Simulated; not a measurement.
**SnSb at fixed geometry**

One self-consistent run on SnSb (a database entry, slightly rescaled), nothing relaxed, to see whether it is a metal or has a gap, how the charge is shared and how far the cell is from equilibrium.

All numbers below are computed with an electronic-structure code (DFT, PBE, no spin polarisation, plane waves, PAW).

**1. The system as given**

It takes space group Fm-3m (No. 225, cubic). The conventional cell has a = 6.151 Å, b = 6.151 Å, c = 6.151 Å, α = 90.00°, β = 90.00°, γ = 90.00°. Around Sn (site symmetry m-3m) lie 6 Sb at 3.08 Å. Sb (site symmetry m-3m) has 6 Sn at 3.08 Å as nearest neighbours.

Its coordinates follow in the input file.

The run starts from a saved solution of this cell (checkpoint.read), perhaps found on another mesh.

**2. Self-consistent run**

input.yaml reads:

```yaml
crystal:
  lattice:
    - [0.0, 3.075558, 3.075558]
    - [3.075558, 0.0, 3.075558]
    - [3.075558, 3.075558, 0.0]
  atoms:
    - { symbol: Sn, position: [0.0, 0.0, 0.0] }
    - { symbol: Sb, position: [0.5, 0.5, 0.5] }
  symmetry: { tolerance: 0.0003 }
kpoints:
  mp_grid: { grid: [10, 10, 10], shift: [0, 0, 0] }
  band_path:
    path:
      - [0.0, 0.0, 0.0]
      - [0.5, 0.0, 0.5]
      - [0.625, 0.25, 0.625]
      - [0.375, 0.375, 0.75]
      - [0.0, 0.0, 0.0]
      - [0.5, 0.5, 0.5]
      - [0.5, 0.25, 0.75]
      - [0.5, 0.0, 0.5]
    npoints: 8
magnetization:
  spin_polarized: false
scf:
  occupations: { method: fermi_dirac }
  lower_state_search: "off"
  max_iter: 200
hamiltonian:
  pseudopotentials: { kind: paw }
  xc: pbe
basis:
  ecutwfc: 420
  fft_grid_basis: typed
output:
  forces: true
  stress: true
  eigenvalues: true
  bader: true
  populations: true
  elf: true
  write_potential: true
  volumetric_format: npy
  dos:
    e_range: [-12, 8]
    de: 0.05
    projected: { site_lists: { Sb: [Sb], Sn: [Sn] } }
checkpoint:
  read: saved_state
```

Log, shortened:

```text
Warning: checkpoint.read: basis.xc_grid differs: saved 1, current 2 (points along each axis for each point of the dense box; where the key is left out runs that use forces, runs that use the stress, dielectric runs by a finite field, finite-displacement phonons, runs of [...]
Warning: RAYON_NUM_THREADS=1 ignored (pool sized by the plan → 1); use --threads N
[...]
Pseudopotentials: kind: paw
Pseudopotential: Sn, paw, valence charge 14, recommended cutoff 420 eV (normal), Sn.paw
Pseudopotential: Sb, paw, valence charge 15, recommended cutoff 420 eV (normal), Sb.paw
Functional definition: PBE
[...]
Crystal: 2 atoms, lattice volume = 58.184 Å³
Basis set: ecut = 420 eV, 1139 PW (Γ), exchange–correlation on 60×60×60 points (8 copies of the dense FFT grid, shifted against one another)
Bands: 19, of which v1, the nominal top of the filled ones, is band 15 counted from 1 (14 counted from 0)
Symmetry: 48 space group operations
Space group: Fm-3m (ITA 225), of the structure as read, at distance tolerance 1.2e-3 Å
k-points: 47 of 1000
[...]
SCF iter   1: F=—  HF=-12508.698840 eV  |F-HF|=—  |Δ(HF+E_count)|=         —  Δρ=5.67e-4  dr2=1.98e-4  ethr=1.27e-6  ⟨swp⟩=2.5  Hψ=6550  notcnv=0
[...]
SCF iter   5: F=-12508.698895 eV  HF=-12508.698895 eV  |F-HF|=9.67e-9  |Δ(HF+E_count)|=   4.57e-7  Δρ=7.33e-6  dr2=4.98e-8  ethr=3.45e-10  ⟨swp⟩=10.0  Hψ=6302  notcnv=0
[...]
NSCF: frozen V_eff on 57 k-points
SCF converged after 5 iterations
Free energy (F): -12508.698895 eV
[...]
E sigma→0 (E₀):  -12508.679491 eV
Entropy (-TS):   -0.038809 eV (-19.404 meV/atom)
Fermi energy:    9.919084 eV
[...]
--- Forces (eV/Å), atoms counted from 1 ---
  atom   1  Sn    -0.00000000     0.00000000     0.00000000
  atom   2  Sb     0.00000000     0.00000000     0.00000000
[...]
--- Stress (GPa, compression-positive) ---
        1.104525      -0.000000      -0.000000
       -0.000000       1.104525       0.000000
       -0.000000       0.000000       1.104525
  P = ⅓ Tr σ = 1.1045 GPa (11.045 kbar)
--- Band table (eV; the first three rows and the last of 47) ---
  k-point 0: bands = ["-18.8689", "-18.8689", "-18.8579", "-18.8579", "-18.8579", "-11.5067", "-11.5067", "-11.4976", "-11.4976", "-11.4976", "-1.7243", "7.4492", "9.1454", "9.1454", "9.1454", "14.4616", "14.4616", "14.4616", "15.3580"]
[...]
--- Löwdin populations: 2 sites ---
  site symbol       q [e]
     0     Sn     13.9719
     1     Sb     14.9690
  spilling = 0.002038 (of n_electrons = 29.000000)
--- Bader charges: 2 sites ---
  site symbol  charge [e]  shift [e]
     0     Sn      0.3159     0.0000
     1     Sb     -0.3159     0.0000
  estimated error of the sums over rays = 2.9e-4 e
```

It took 18 s on 1 thread of an x86-64 CPU, shared host; peak memory 0.5 GiB.

**3. How far from equilibrium**

All forces vanish by the symmetry of the sites.

Principal stresses (compression positive): 1.10, 1.10, 1.10 GPa; their mean, the pressure, is 1.10 GPa.

**4. The band path (bands.tsv)**

From bands.tsv, levels at the corners of the path, in eV from the Fermi level:

```csv
point,band 13,band 14,band 15,band 16,band 17,band 18
Γ,-0.77,-0.77,-0.77,4.54,4.54,4.54
X,-5.07,-2.85,-2.85,2.58,6.76,6.76
U,-4.61,-2.26,-1.66,4.41,4.49,5.26
K,-4.61,-2.26,-1.66,4.41,4.49,5.26
Γ,-0.77,-0.77,-0.77,4.54,4.54,4.54
L,-0.17,-0.17,0.92,0.92,1.25,1.58
W,-4.19,-4.19,0.97,1.75,5.69,5.69
X,-5.07,-2.85,-2.85,2.58,6.76,6.76
```

The same bands between the corners:

```
distance (1/Å)  band 15  band 16
          0.00    -0.77     4.54
          0.26     0.88     2.25
          0.51    -1.07     3.45
          0.77    -2.62     2.80
          1.02    -2.85     2.58
          1.11    -2.72     2.71
          1.20    -2.42     3.08
          1.29    -2.05     3.68
          1.38    -1.66     4.41
          1.54    -0.45     3.03
          1.70     0.87     1.61
          1.85    -0.45     3.03
          2.01    -1.66     4.41
          2.28    -0.36     2.43
          2.55     1.23     1.32
          2.82     0.44     3.01
          3.09    -0.77     4.54
          3.31     0.00     3.75
          3.53     0.69     2.48
          3.75     1.01     1.43
          3.98     0.92     0.92
          4.16     0.56     1.11
          4.34     0.68     1.34
          4.52     0.87     1.61
          4.70     0.97     1.75
          4.83    -0.15     2.98
          4.95    -1.41     3.51
          5.08    -2.41     2.83
          5.21    -2.85     2.58
```

**5. Density of states**

States per cell by energy window, from dos.tsv and pdos.tsv (tetrahedra; eV from the Fermi level):

```csv
from,to,total,Sb s,Sb p,Sn s,Sn p
-4.5,-4.0,0.29,0.02,0.13,0.03,0.11
-4.0,-3.5,0.38,0.02,0.19,0.02,0.16
-3.5,-3.0,0.47,0.02,0.24,0.02,0.19
-3.0,-2.5,0.66,0.01,0.35,0.02,0.27
-2.5,-2.0,0.68,0.02,0.37,0.03,0.26
-2.0,-1.5,0.66,0.02,0.36,0.03,0.24
-1.5,-1.0,0.66,0.02,0.37,0.04,0.22
-1.0,-0.5,0.67,0.02,0.40,0.04,0.20
-0.5,0.0,0.52,0.02,0.30,0.05,0.14
0.0,0.5,0.62,0.02,0.29,0.10,0.19
0.5,1.0,0.34,0.02,0.15,0.06,0.10
1.0,1.5,0.13,0.01,0.03,0.01,0.08
1.5,2.0,0.53,0.04,0.10,0.01,0.36
2.0,2.5,0.63,0.05,0.15,0.02,0.37
```

**6. Atomic charges**

Gathered by element (positive charge: electrons given up): Löwdin charges also hold the electrons that the projection spills.

```csv
element,atoms,Bader charge (e),Bader volume (Å³),Löwdin charge (e)
Sn,1,+0.32,26.3,+0.03
Sb,1,-0.32,31.9,+0.03
```

**7. Fields in real space**

Maps in the plane spanned by b and c at height 0.000 along a (axes of the input's cell), one cell: b runs left to right (13 points from zero), c bottom to top (13 points), 60° apart. Inside the augmentation spheres the fields are the smooth ones.

Valence density. Ten steps from '0' (0.07 e/Å³) to '9' (16.60 e/Å³), finer at the low end (step k begins (100^(k/10) - 1)/99 of the way up):
```
8863100000136
5653100000013
2332100000001
1111100000000
0000000000000
0000000000000
0000000000000
0000000000000
1000000001111
2100000001233
5310000001356
8631000001368
9852100001258
```

ELF. Ten even steps from '0' (0.00) to '9' (0.34):
```
0039984348993
6369996446999
9999997555799
9999986566568
6899864456544
3467643345543
3345543346764
6445654468998
9865665689999
9997555799999
6999644699963
0399843489930
0069963369960
```

Atoms within 0.2 Å of the plane, in fractions of b and c: Sn at (0.00, 0.00).

Scans along the contacts give these minima of the density:

```csv
contact,length (Å),minimum at (fraction),density (e/Å³),ELF
Sn1–Sb2,3.076,0.47,0.246,0.52
```

**8. Results**

| quantity | value |
| --- | --- |
| largest force | 0.000 eV/Å |
| pressure | 1.1 GPa |
| formation energy (elements from separate runs) | 0.01 eV/atom |
| character | metal |
| density of states, mean within 0.25 eV of the Fermi level | 1 per eV per cell |
| Bader charges | Sn +0.32, Sb -0.32 e |

Bands cross the Fermi level: a metal; within 0.25 eV of the Fermi level the density of states averages 1 per eV per cell, mostly Sb p (49 %), Sn p (30 %) and Sn s (15 %). At 1.1 GPa the cell is compressed and would expand. Against the elements' reference phases (alpha-Sn (diamond), Sb A7 rhombohedral; separate runs with the same functional) the formation energy is 0.01 eV per atom, too near zero to call. Sn loses most charge (+0.32 e on average) and Sb gains most (-0.32 e).
